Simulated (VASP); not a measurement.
# EuO (Fm-3m) in VASP: a series of runs

Runs on EuO. Level: PBE. Tasks: single point.

All numbers are computed with VASP 6.6.1; they aren't measurements. Logs are shortened: lines on timing, memory, paths and dates and some standing lists are left out, and cuts for length are marked.

**What was measured.**

From a printed reference work, monograph, for a bulk crystal of EuO at 300 K: band gap 1.115 eV (optical).

How close the calculation comes is told below.

## Step 1: The cell of the first run

Symmetry: Fm-3m, No. 225, cubic system. The conventional cell has a = 5.061 Å, b = 5.061 Å, c = 5.061 Å, α = 90.00°, β = 90.00°, γ = 90.00°. Within 3.3 Å of Eu (site symmetry m-3m) lie 6 O at 2.53 Å. O (site symmetry m-3m) has 6 Eu at 2.53 Å within 3.3 Å.

## Step 2: Single point, PBE

Contents of INCAR:

```
ALGO = Normal
EDIFF = 1E-6
ENCUT = 600
GGA = PE
GGA_COMPAT = False
ISIF = 2
ISMEAR = 0
LASPH = True
LCHARG = False
LMAXMIX = 6
LREAL = False
LWAVE = False
NBANDS = 18
NELM = 200
PREC = Accurate
SIGMA = 0.05
```

Contents of KPOINTS:

```
k-points
0
Gamma
  12 12 12
```

Contents of POSCAR:

```
EuO
1.0
    0.0000000000      2.5302957997      2.5302957997
    2.5302957997      0.0000000000      2.5302957997
    2.5302957997      2.5302957997      0.0000000000
Eu O
1 1
Direct
    0.0000000000      0.0000000000      0.0000000000
    0.5000000000      0.5000000000      0.5000000000
```

Potentials or basis: VASP PAW PBE potentials, release 64 (Eu, O).

Command:

```bash
> cat potpaw_PBE.64/Eu/POTCAR potpaw_PBE.64/O/POTCAR > POTCAR
> mpirun -np 1 vasp_std > vasp.out
```

OUTCAR:

```text
EDIFF = 1E-6
   ENCUT = 600
   GGA = PE
   ISIF = 2
   ISMEAR = 0
   LASPH = True
   LREAL = False
   NELM = 200
   PREC = Accurate

 ion  position               nearest neighbor table
   1  0.000  0.000  0.000-   2 2.53   2 2.53   2 2.53   2 2.53   2 2.53   2 2.53
   2  0.500  0.500  0.500-   1 2.53   1 2.53   1 2.53   1 2.53   1 2.53   1 2.53

  LATTYP: Found a face centered cubic cell.
 ALAT       =     5.0605915994

  Lattice vectors:

 A1 = (   0.0000000000,   2.5302957997,   2.5302957997)
 A2 = (   2.5302957997,   0.0000000000,   2.5302957997)
 A3 = (   2.5302957997,   2.5302957997,   0.0000000000)

Analysis of symmetry for initial positions (statically):
=====================================================================
 Subroutine PRICEL returns:
 Original cell was already a primitive cell.

 Routine SETGRP: Setting up the symmetry group for a
 face centered cubic supercell.

 Subroutine GETGRP returns: Found 48 space group operations
 (whereof 48 operations were pure point group operations)
 out of a pool of 48 trial point group operations.

The static configuration has the point symmetry O_h .

Analysis of symmetry for dynamics (positions and initial velocities):
=====================================================================
 Subroutine PRICEL returns:
 Original cell was already a primitive cell.

 Routine SETGRP: Setting up the symmetry group for a
 face centered cubic supercell.

 Subroutine GETGRP returns: Found 48 space group operations
 (whereof 48 operations were pure point group operations)
 out of a pool of 48 trial point group operations.

The dynamic configuration has the point symmetry O_h .

 Subroutine INISYM returns: Found 48 space group operations
 (whereof 48 operations are pure point group operations),
 and found     1 'primitive' translations

----------------------------------------------------------------------------------------

                                     Primitive cell

  volume of cell :      32.3999

  direct lattice vectors                    reciprocal lattice vectors
     0.000000000  2.530295800  2.530295800    -0.197605355  0.197605355  0.197605355
     2.530295800  0.000000000  2.530295800     0.197605355 -0.197605355  0.197605355
     2.530295800  2.530295800  0.000000000     0.197605355  0.197605355 -0.197605355

  length of vectors
     3.578378637  3.578378637  3.578378637     0.342262515  0.342262515  0.342262515

  position of ions in fractional coordinates (direct lattice)
     0.000000000  0.000000000  0.000000000
     0.500000000  0.500000000  0.500000000

  ion indices of the primitive-cell ions
   primitive index   ion index
                 1           1
                 2           2

----------------------------------------------------------------------------------------

 KPOINTS: k-points

Automatic generation of k-mesh.
 Grid dimensions read from file:
 generate k-points for:   12   12   12

 Generating k-lattice:

  Cartesian coordinates                     Fractional coordinates (reciprocal lattice)
    -0.016467113  0.016467113  0.016467113     0.083333333  0.000000000  0.000000000
     0.016467113 -0.016467113  0.016467113     0.000000000  0.083333333  0.000000000
     0.016467113  0.016467113 -0.016467113     0.000000000  0.000000000  0.083333333

  Length of vectors
     0.028521876  0.028521876  0.028521876

  Shift w.r.t. Gamma in fractional coordinates (k-lattice)
     0.000000000  0.000000000  0.000000000

 Subroutine IBZKPT returns following result:
 ===========================================

 Found     72 irreducible k-points:

 Following reciprocal coordinates:
            Coordinates               Weight
  0.000000  0.000000  0.000000      1.000000
  0.083333  0.000000  0.000000      8.000000
  0.166667  0.000000  0.000000      8.000000
  0.250000  0.000000  0.000000      8.000000
  0.333333  0.000000  0.000000      8.000000
  0.416667  0.000000  0.000000      8.000000
[... 16 lines left out ...]
  0.500000  0.166667  0.000000     24.000000
 -0.416667  0.166667  0.000000     24.000000
 [... further k-points ...]
   k-points           NKPTS =     72   k-points in BZ     NKDIM =     72   number of bands    NBANDS=     18
   number of dos      NEDOS =    301   number of ions     NIONS =      2
   total plane-waves  NPLWV =  27000
   dimension x,y,z NGX =    30 NGY =   30 NGZ =   30
   dimension x,y,z NGXF=    60 NGYF=   60 NGZF=   60
   ions per type =               1   1
   NGX,Y,Z   is equivalent  to a cutoff of  13.94, 13.94, 13.94 a.u.
   NGXF,Y,Z  is equivalent  to a cutoff of  27.88, 27.88, 27.88 a.u.
 SYSTEM =  unknown system
   PREC   = accura    normal or accurate (medium, high low for compatibility)
   ISTART =      0    job   : 0-new  1-cont  2-samecut
   ICHARG =      2    charge: 1-file 2-atom 10-const
   ISPIN  =      1    spin polarized calculation?
   LNONCOLLINEAR =      F non collinear calculations
   LSORBIT =      F    spin-orbit coupling
   LASPH  =      T    aspherical Exc in radial PAW
   ENCUT  =  600.0 eV  44.10 Ry    6.64 a.u.   7.15  7.15  7.15*2*pi/ulx,y,z
   NELM   =    200;   NELMIN=  2; NELMDL= -5     # of ELM steps
   EDIFF  = 0.1E-05   stopping-criterion for ELM
   LREAL  =      F    real-space projection
   EDIFFG = 0.1E-04   stopping-criterion for IOM
   NSW    =      0    number of steps for IOM
   IBRION =     -1    ionic relax: 0-MD 1-quasi-New 2-CG
   NFREE  =      0    steps in history (QN), initial steepest desc. (CG)
   ISIF   =      2    stress and relaxation
   ISYM   =      2    0-nonsym 1-usesym 2-fastsym
   POTIM  = 0.5000    time-step for ionic-motion
   TEBEG  =    0.0;   TEEND  =   0.0 temperature during run
   PSTRESS=    0.0 pullay stress
   NELECT =      23.0000    total number of electrons
   NUPDOWN=      -1.0000    fix difference up-down
   EMIN   =  10.00;   EMAX   =-10.00  energy-range for DOS
   EFERMI =   0.00;   METHOD = LEGACY
   ISMEAR =     0;   SIGMA  =   0.05  broadening in eV -4-tet -1-fermi 0-gaus
   EFERMI_NEDOS =   21; number of points for ismear=-14 and -15
   IALGO  =     38    algorithm
   IMIX   =      4    mixing-type and parameters
     AMIX     =   0.40;   BMIX     =  1.00
     AMIX_MAG =   1.60;   BMIX_MAG =  1.00
  volume/ion in A,a.u.               =      16.20       109.32
  Fermi-wavevector in a.u.,A,eV,Ry     =   1.460392  2.759741 29.017760  2.132745
  Thomas-Fermi vector in A             =   2.576847
   LORBIT       =      0    0 simple, 1 ext, 2 COOP (PROOUT), +10 PAW based schemes
   GGA     = PE    functional components
   LHFCALC =     F    Hartree Fock is set to
   AEXX    =    0.0000 exact exchange contribution
   IVDW    =     0    specifies the selected vdW correction
   LEPSILON=     F    determine dielectric tensor
   LRPA    =     F    only Hartree local field effects (RPA)
 non-spin polarized calculation
 Gauss-broadening in eV      SIGMA  =   0.05
  energy-cutoff  :      600.00
  volume of cell :       32.40
 maximum number of plane-waves:      1106
 NGX is ok and might be reduce to    30
   NGX = 15   NGY = 15   NGZ = 15

 number of electron      22.9999999 magnetization

 Free energy of the ion-electron system (eV)
  ---------------------------------------------------
  ext. energy  EPLUGINS =         0.00000000
  ---------------------------------------------------
  free energy    TOTEN  =       -15.19310802 eV

  energy without entropy =      -15.15565534  energy(sigma->0) =      -15.17438168

 E-fermi :   4.8600     XC(G=0): -11.3080

 val. band max:        4.8589600247   @ k =   0.4167   0.3333   0.0833
 cond. band min:       4.8607547929   @ k =  -0.4167   0.2500   0.0000
 fundamental gap:      0.0017947682
 Fermi energy:         4.8600257865

 k-point     1 :       0.0000    0.0000    0.0000
  band No.  band energies     occupation
      1     -36.0507      2.00000
      2     -14.4945      2.00000
      3     -14.4945      2.00000
      4     -14.4945      2.00000
      5     -14.1334      2.00000
      6       0.8244      2.00000
[... 10 lines left out ...]
     17       6.9348      0.00000
     18       6.9348      0.00000

 k-point     2 :       0.0833    0.0000    0.0000
  band No.  band energies     occupation
      1     -36.0430      2.00000
      2     -14.9212      2.00000
      3     -14.5011      2.00000
      4     -14.5011      2.00000
      5     -13.7282      2.00000
      6       0.6183      2.00000
[... 10 lines left out ...]
     17       6.9555      0.00000
     18       7.1088      0.00000

 k-point     3 :       0.1667    0.0000    0.0000
  band No.  band energies     occupation
      1     -36.0217      2.00000
      2     -15.4651      2.00000
      3     -14.5190      2.00000
      4     -14.5190      2.00000
      5     -13.2431      2.00000
      6       0.1397      2.00000
[... 10 lines left out ...]
     17       7.0285      0.00000
     18       7.5805      0.00000

 k-point     4 :       0.2500    0.0000    0.0000
  band No.  band energies     occupation
      1     -35.9924      2.00000
      2     -15.9515      2.00000
      3     -14.5432      2.00000
      4     -14.5432      2.00000
      5     -12.8378      2.00000
      6      -0.3996      2.00000
[... 375 lines left out ...]
      4     -14.6828      2.00000
      5     -12.7266      2.00000
      6      -0.6297      2.00000
[... 10 lines left out ...]
     17       8.5465      0.00000
     18      10.0695      0.00000

 k-point    23 :       0.5000    0.1667    0.0000
  band No.  band energies     occupation
      1     -35.9244      2.00000
      2     -16.4138      2.00000
      3     -14.7875      2.00000
      4     -14.6701      2.00000
      5     -12.6134      2.00000
      6      -0.7554      2.00000
[... 10 lines left out ...]
     17       8.6286      0.00000
     18      10.2902      0.00000

 k-point    24 :      -0.4167    0.1667    0.0000
  band No.  band energies     occupation
      1     -35.9224      2.00000
      2     -16.4468      2.00000
      3     -14.8349      2.00000
      4     -14.6375      2.00000
      5     -12.5532      2.00000
      6      -0.8692      2.00000
[... 10 lines left out ...]
     17       8.4388      0.00000
     18       9.9836      0.00000

 [... further k-points ...]

------------------------ aborting loop because EDIFF is reached ----------------------------------------

  FORCE on cell =-STRESS in cart. coord.  units (eV):
  Direction    XX          YY          ZZ          XY          YZ          ZX
  --------------------------------------------------------------------------------------
  -------------------------------------------------------------------------------------
  Total       -2.6979389     -2.6979389     -2.6979389      0.0000000      0.0000000      0.0000000
  in kB     -133.4132052   -133.4132052   -133.4132052      0.0000000      0.0000000      0.0000000
  external PRESSURE =    -133.4132052 kB  Pullay stress =       0.0000000 kB

 VOLUME and BASIS-vectors are now :
 -----------------------------------------------------------------------------
  energy-cutoff  :      600.00
  volume of cell :       32.40
      direct lattice vectors                 reciprocal lattice vectors
     0.000000000  2.530295800  2.530295800    -0.197605355  0.197605355  0.197605355
     2.530295800  0.000000000  2.530295800     0.197605355 -0.197605355  0.197605355
     2.530295800  2.530295800  0.000000000     0.197605355  0.197605355 -0.197605355

 POSITION                                       TOTAL-FORCE (eV/Angst)
 -----------------------------------------------------------------------------------
      0.00000      0.00000      0.00000        -0.000000      0.000000      0.000000
      2.53030      2.53030      2.53030         0.000000     -0.000000     -0.000000
 -----------------------------------------------------------------------------------
    total drift:                                0.000000      0.000000      0.000000

  FREE ENERGIE OF THE ION-ELECTRON SYSTEM (eV)
  ---------------------------------------------------
  free  energy   TOTEN  =       -15.1931080180 eV

  energy  without entropy=      -15.1556553400  energy(sigma->0) =      -15.17438168
```

Wall time 3 min (1 thread of Intel Xeon Platinum 8488C (Sapphire Rapids), shared host); peak memory 0.23 GiB.

What came out:

```yaml
Free_energy: -15.1931 eV
Pressure: -13.3 GPa
Band_gap_on_the_k_mesh: zero (an odd number of electrons rules out a gap without spin polarisation)
```

Levels at points of the mesh, in eV from the Fermi level:
```
           k point  band 9  band 10  band 11  band 12  band 13  band 14
(0.00, 0.00, 0.00)   -0.18     0.09     0.09     0.09     0.32     0.41
(0.50, 0.00, 0.00)   -0.16    -0.16    -0.14     0.08     0.08     0.10
(0.50, 0.50, 0.00)   -0.97    -0.13    -0.03    -0.03    -0.03     0.20
```

Caveat: the cell stands under tension; spin-orbit coupling is left out, which moves the levels of the heavy elements; an odd number of electrons without spin polarisation forces a metal; a magnetic or distorted state may lie lower; the run has no spin polarisation; semilocal functionals describe open f shells poorly, which spoils levels, moments and volumes. Spin polarisation is off, so any magnetic state and its effect on volume and gap are missing.

(Part 1 of 2 ends here.)
